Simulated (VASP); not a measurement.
Write the native input for VASP 6.6.1 that does the following.

* Task: single point
* Functional: PBEsol
* Potentials or basis: VASP PAW PBE potentials, release 64 (Cd, Te)
* Cutoff: 520 eV
* k mesh: 9 × 9 × 4
* Occupations: gaussian, width 0.05 eV
* Spin: no spin polarisation
* Dipole correction: no
* Further INCAR settings: ALGO = Fast; EDIFF = 1e-07; NBANDS = 26

The structure of CdTe lies in POSCAR:

```
CdTe
1.0
    4.5847289034      0.0000000000      0.0000000000
   -2.2923644517      3.9704916998      0.0000000000
    0.0000000000      0.0000000000      7.8201000000
Cd Te
2 2
Direct
    0.3333333333      0.6666666667      0.0002829620
    0.6666666667      0.3333333333      0.5002829620
    0.3333333333      0.6666666667      0.3747170380
    0.6666666667      0.3333333333      0.8747170380
```

Measurements of this composition are mostly on another form, of space group No. 216.

These files were run (other wordings do the same):

INCAR

```
SYSTEM = CdTe
ALGO     = Fast           ! electronic algorithm
EDIFF    = 1E-7           ! SCF threshold, eV
ENCUT    = 520            ! plane-wave cutoff, eV
GGA      = PS             ! functional
ISIF     = 2              ! what is computed and relaxed
ISMEAR   = 0              ! smearing method
LASPH    = .True.         ! aspherical terms in the spheres
LCHARG   = .False.        ! write CHGCAR
LREAL    = .False.        ! projectors in reciprocal space
LWAVE    = .False.        ! write WAVECAR
NBANDS   = 26             ! bands
NELM     = 100            ! most SCF steps
PREC     = Accurate       ! precision mode
SIGMA    = 0.05           ! smearing width, eV
```

KPOINTS

```
k-points
0
Gamma
  9 9 4
  0 0 0
```

Potentials or basis: VASP PAW PBE potentials, release 64 (Cd, Te).

Command:

```sh
$ cat potpaw_PBE.64/Cd/POTCAR potpaw_PBE.64/Te/POTCAR > POTCAR
$ mpirun -np 1 vasp_std > vasp.out
```

Results of the run:

```json
{
  "Pressure": "-1.3 GPa",
  "Largest force": "0.169 eV/Å",
  "Band gap on the k mesh": "0.53 eV, direct"
}
```

Caveat: the PAW data sets were made with another functional, which shifts forces and pressure a little; spin-orbit coupling is left out, which moves the levels of the heavy elements.

Wall time 3.5 min on 1 thread of Intel(R) Xeon(R) Platinum 8375C CPU @ 2.90GHz (Ice Lake), with other jobs on the host, peak memory 0.33 GiB.
